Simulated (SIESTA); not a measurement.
InP in SIESTA: convergence with EnergyShift

Input of the first run (EnergyShift 0.05); the others differ in this setting and in those tied to it:

Contents of InP.fdf:

```
SystemName                      InP
SystemLabel                     InP
NumberOfSpecies                 2
NumberOfAtoms                   2
%block ChemicalSpeciesLabel
  1  49 In
  2  15 P
%endblock ChemicalSpeciesLabel

LatticeConstant                 1.0 Ang
%block LatticeVectors
     0.0000000000     2.9305000000     2.9305000000
     2.9305000000     0.0000000000     2.9305000000
     2.9305000000     2.9305000000     0.0000000000
%endblock LatticeVectors
AtomicCoordinatesFormat         Fractional
%block AtomicCoordinatesAndAtomicSpecies
     0.0076490000    -0.0083110000    -0.0119070000  1  In
     0.7554720000     0.7458670000     0.7651810000  2  P
%endblock AtomicCoordinatesAndAtomicSpecies

%block kgrid.MonkhorstPack
    6   0   0  0.0
    0   6   0  0.0
    0   0   6  0.0
%endblock kgrid.MonkhorstPack
XC.Functional                   GGA
XC.Authors                      PBE
PAO.BasisSize                   DZP
PAO.EnergyShift                 0.05 Ry
Mesh.Cutoff                     500 Ry
OccupationFunction              FD
ElectronicTemperature           0.05 eV
MaxSCFIterations                120
SCF.MustConverge                false
SCF.Mixer.Method                Pulay
SCF.Mixer.Weight                0.25
SCF.Mixer.History               8
SCF.DM.Tolerance                5.0e-05
SCF.H.Tolerance                 1.0e-03 eV
WriteForces                     true
Charge.Mulliken                 end
```

Potentials or basis: PseudoDojo 0.4 standard (PBE files), DZP (energy shift 0.05 Ry).

Command:

```bash
$ siesta InP.fdf > InP.out 2>&1
```

The cell isn't the ideal one: atoms moved at random, drawn with an rms of 0.05 Å.

Hardware: 1 thread of Arm Neoverse V1 (shared host).

**Question.** The values tried are 0.05, 0.03, 0.02, 0.01, 0.005, 0.003, 0.002, 0.001, loosest first. From which on does the gap on the mesh stay within 0.01 eV of the tightest run that finished?

**Answer.** From 0.005 on.

| EnergyShift | energy less the tightest run, at zero smearing (meV/atom) | pressure (GPa) | largest force (eV/Å) | gap on the mesh (eV) | SCF cycles | CPU time (s) | peak memory (GiB) |
| --- | --- | --- | --- | --- | --- | --- | --- |
| 0.05 | 2099.11 | -1.64 | 0.978 | 1.313 | 10 | 9.2 | 0.17 |
| 0.03 | 1145.40 | 1.34 | 0.991 | 0.966 | 10 | 12 | 0.18 |
| 0.02 | 714.53 | 2.43 | 0.994 | 0.810 | 9 | 13 | 0.19 |
| 0.01 | 318.39 | 3.43 | 1.047 | 0.694 | 9 | 20 | 0.21 |
| 0.005 | 144.36 | 4.05 | 1.090 | 0.606 | 9 | 28 | 0.24 |
| 0.003 | 73.59 | 4.20 | 1.100 | 0.593 | 9 | 34 | 0.25 |
| 0.002 | 36.00 | 4.39 | 1.105 | 0.600 | 9 | 36 | 0.25 |
| 0.001 | 0.00 | 4.67 | 1.114 | 0.597 | 9 | 40 | 0.26 |

Not settled before the last step: the energy (to 1 meV/atom), the pressure (to 0.1 GPa), the largest force (to 0.005 eV/Å). The tightest run that finished is the yardstick and may itself not be fully converged.

Caveat, for the tightest run too: semicore shells carry a single zeta, which can move pressures by several GPa and volumes by a few percent; spin-orbit coupling is left out, which moves the levels of the heavy elements; the basis of atomic orbitals isn't converged, which shifts pressures, moduli and gaps.
